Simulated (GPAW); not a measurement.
Runs of GPAW 26.7.0 on BN. The structure is cubic, space group F-43m (No. 216). The conventional cell has a = 3.626 Å, b = 3.626 Å, c = 3.626 Å, α = 90.00°, β = 90.00°, γ = 90.00°. Around N (site symmetry -43m) lie 4 B at 1.57 Å. B (site symmetry -43m) has 4 N at 1.57 Å as nearest neighbours. The cell is a database's computed one.

```tsv
task	level	potentials or basis	cell	k mesh	cutoff (eV)	smearing	band path	band points	convergence	displacement	relaxed first	gap on the mesh (eV)	pressure (GPa)	V0 of scaled cells (Å³/atom)	relaxed volume (Å³/atom)	B0 (GPa)
band structure	PBEsol	PAW data sets generated in the run's folder for this functional, pw	as given	10 × 10 × 10	800	fermi-dirac 0.05 eV	GXWKGLUWLK,UX	60	-	-	-	4.28	(a)	-	-	-
Born charges	SCAN+D3(BJ)	GPAW PAW data sets (gpaw-data 1.2.1), pw	atoms relaxed	8 × 8 × 8	680	fermi-dirac 0.01 eV	-	-	density=1e-06 eigenstates=1e-09	0.02	ions	(b)	-13.7	-	-	-
equation of state	PBEsol	PAW data sets generated in the run's folder for this functional, pw	as given	13 × 13 × 13	800	fermi-dirac 0.05 eV	-	-	-	-	-	-	-	5.86	-	386
band structure	RPBE	the program's PAW data sets (release 1.2.1) made for this functional, pw	as given	13 × 13 × 13	800	fermi-dirac 0.05 eV	GXWKGLUWLK,UX	60	-	-	-	(c)	4.3	-	-	-
equation of state	RPBE+D3(BJ)	the program's PAW data sets (release 1.2.1) made for this functional, pw	as given	10 × 10 × 10	800	fermi-dirac 0.05 eV	-	-	-	-	-	-	-	5.73	-	397
electron localisation function	RPBE	the program's PAW data sets (release 1.2.1) made for this functional, pw	as given	8 × 8 × 8	680	fermi-dirac 0.01 eV	-	-	-	-	-	4.50	0.6	-	-	-
relaxation of cell and atoms	PBE	GPAW PAW data sets (gpaw-data 1.2.1), pw	relaxed	13 × 13 × 13	800	fermi-dirac 0.05 eV	-	-	density=1e-05 forces=0.0001	-	-	4.54	0.0	-	5.93	-
relaxation of cell and atoms	revPBE+D3(BJ)	the program's PAW data sets (release 1.2.1) made for this functional, pw	relaxed	13 × 13 × 13	800	fermi-dirac 0.05 eV	-	-	density=1e-05 forces=0.0001	-	-	4.58	0.1	-	5.82	-
band structure	TASK	GPAW PAW data sets (gpaw-data 1.2.1), pw	as given	10 × 10 × 10	800	fermi-dirac 0.05 eV	GXWKGLUWLK,UX	100	-	-	-	5.44	10.8	-	-	-
single point	PBE	GPAW PAW data sets (gpaw-data 1.2.1), pw	as given	13 × 13 × 13	800	gaussian 0.012 eV	-	-	-	-	-	4.53	-1.6	-	-	-
band structure	LDA	the program's PAW data sets (release 1.2.1) made for this functional, pw	as given	13 × 13 × 13	800	fermi-dirac 0.05 eV	GXWKGLUWLK,UX	100	-	-	-	4.42	-15.5	-	-	-
equation of state	PBEsol+D4	PAW data sets generated in the run's folder for this functional, pw	as given	10 × 10 × 10	800	fermi-dirac 0.05 eV	-	-	-	-	-	-	-	5.81	-	395
```

Alike in all rows: no spin polarisation.

Problem. Estimate the missing entries.

Solution. (a) -7.5; (b) 4.95; (c) 4.57.

Caveats: an odd mesh through Γ misses points on the zone boundary, where band edges often lie (some runs); the cutoff is short for stress and forces, so pressures can be off by a GPa or more (some runs); the PAW data sets were made with another functional, which shifts forces and pressure a little (some runs); the real-space grid changes only in steps as the cell moves (some runs); the cell is more than 3 GPa from zero pressure, which shifts response properties (some runs); the LO-TO splitting is left out (some runs); so large a pressure means that the cell lies far from this level's equilibrium, or that cutoff or potentials fall short (some runs).

Not every run made on this cell is shown here.

Timing: 12 timed runs behind this (inputs of 2 atoms) took 4.6 s to 8.8 min of wall time each (median 32 s), on one thread of various Arm Neoverse and Intel Xeon processors. Of these: PBE single point, 15 s; RPBE band structure, 23 s; TASK band structure, 31 s; revPBE+D3(BJ) cell relaxation, 32 s; PBEsol equation of state, 58 s; PBEsol+D4 equation of state, 1.8 min. Each time covers all that its run computed. The hosts were shared with other jobs.
